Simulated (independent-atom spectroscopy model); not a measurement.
# K₂Pb₂O₃: microprobe k-ratios

Material: K₂Pb₂O₃, density 6.018 g/cm³ (from a cell in the Crystallography Open Database). k-ratios are calculated against notional pure-element standards by Monte Carlo with 8000 tracks; absorption is included, secondary fluorescence is not, and H to Be give no line. Absorption of lines under 1 keV comes from tables that are poor there, so their k-ratios are uncertain by tens of per cent; lines near an edge of the matrix are ill-defined too.

Beam 25 keV at normal incidence, take-off angle 40°.

| line | mass share (%) | k-ratio | k / mass fraction | escaping fraction | mean depth (nm) |
| --- | --- | --- | --- | --- | --- |
| K Kα | 14.5 | 0.0922 | 0.64 | 0.49 | 660 |
| Pb Mα | 76.7 | 0.743 | 0.97 | 0.64 | 680 |
| O Kα | 8.9 | 0.0173 | 0.19 | 0.06 | 740 |

Run: 0.76 s of CPU time on 1 thread of Intel(R) Xeon(R) Processor @ 2.60GHz (shared host), peak memory 0.87 GiB. The time includes the standards where they had not yet been cached.
